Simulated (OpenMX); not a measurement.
The system is NiO2.

```xyz
3
Lattice="2.7988 0.0000 0.0000 -1.3994 2.4238 0.0000 0.0000 0.0000 4.6183" Properties=species:S:1:pos:R:3 pbc="T T T"
Ni    0.0000    0.0000    2.3091
O     0.0000    1.6159    1.3576
O     1.3994    0.8079    3.2607
```

The cell comes from a database or a generator and needn't be the stable form of this composition.

| Item | Value |
| --- | --- |
| Program | OpenMX 3.8.5 |
| Task | single point |
| Functional | PBE |
| Potentials or basis | OpenMX 2013 PBE set, Ni6.0H-s3p2d2, O6.0-s2p2d1, grid cutoff 500 Ry |
| k mesh | 11 × 11 × 7 |
| Occupations | fermi-dirac, width 0.05 eV |
| Spin | collinear spin, ferromagnetic start |
| Starting moments | [1.0, 0.0, 0.0] μB |

On this cell: pressure 5.6 GPa; largest force 0.516 eV/Å; net moment 0.00 μB per cell; band gap on the k mesh 1.03 eV, indirect (least direct gap 1.26 eV).

The same run follows on a disturbed copy (atoms moved at random, drawn with an rms of 0.05 Å):

```xyz
3
Lattice="2.7988 0.0000 0.0000 -1.3994 2.4238 0.0000 0.0000 0.0000 4.6183" Properties=species:S:1:pos:R:3 pbc="T T T"
Ni    0.0220    0.0614    2.2762
O    -0.0335    1.6436    1.3483
O     1.4425    0.8056    3.2880
```

What changes?

The energy moves by +26.1 meV/atom; pressure 4.2 GPa; largest force 1.977 eV/Å; net moment 0.00 μB per cell; band gap on the k mesh 0.91 eV, indirect (least direct gap 1.16 eV).

Forces on the atoms (eV/Å):
```
Ni  -0.558 -1.283  1.396
O    0.847  0.491 -0.984
O   -0.308  0.770 -0.406
```

Caveats: an odd mesh through Γ misses points on the zone boundary, where band edges often lie; the basis of atomic orbitals isn't converged, which shifts pressures, moduli and gaps.

Run times: of two timed runs behind this (PBE single point; inputs of 3 atoms), the shorter needed 4.7 min of wall time and the longer 5 min, on one thread of Arm Neoverse V1. Launch command: `openmx NiO2.dat -nt 1 > NiO2.std`. The hosts were shared with other jobs.
